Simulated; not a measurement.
TiNi: the effect of functional

TiNi:

```xyz
2
Lattice="3.0467 0.0000 0.0000 0.0000 3.0467 0.0000 0.0000 0.0000 3.0467" Properties=species:S:1:pos:R:3 pbc="T T T"
Ni    0.0000    0.0000    0.0000
Ti    1.5233    1.5233    1.5233
```

The cell comes from a database or a generator and needn't be the stable form of this composition.

The cell isn't the ideal one: volume scaled by 1.06.

Alike in all runs:

- Program: an electronic-structure code
- Task: single point
- Potentials or basis: built-in PAW
- k mesh: 9 × 9 × 9
- Occupations: fermi-dirac, width 0.05 eV
- Spin: collinear spin, ferromagnetic start
- Starting moments: [1.0, 1.0] μB

One run gave: pressure -11.4 GPa; moment 0.00 μB. Which functional did it use?
A. PBEsol
B. LDA
C. r2SCAN

A.

```tsv
functional	cutoff	pressure (GPa)	moment (μB)
LDA	420 eV (not typed: the program's choice for these potentials)	-16.5	0.00
PBEsol	420 eV (not typed: the program's choice for these potentials)	-11.4	0.00
r2SCAN	500 eV (not typed: the program's choice for these potentials)	-8.5	0.67
```

Caveats: the PAW data sets come from PBE, with cores solved anew for the run's functional, which leaves a small shift of forces and pressure; the starting moments weren't kept (some runs); the magnetic or orbital state may not be the lowest (some runs).

Wall-clock times with 2 atoms in the input: LDA single point, 2.6 s; PBEsol single point, 3.4 s; r2SCAN single point, 29 s. They ran on 2 threads of Arm Neoverse V1. Launch command: `dft run input.yaml --threads 2 --pin off --max-ram 5632MiB --backend cpu --events-out ev --progress --plain --runs-dir out`. Each time covers all that its run computed. The hosts were shared with other jobs. The program was a development build.
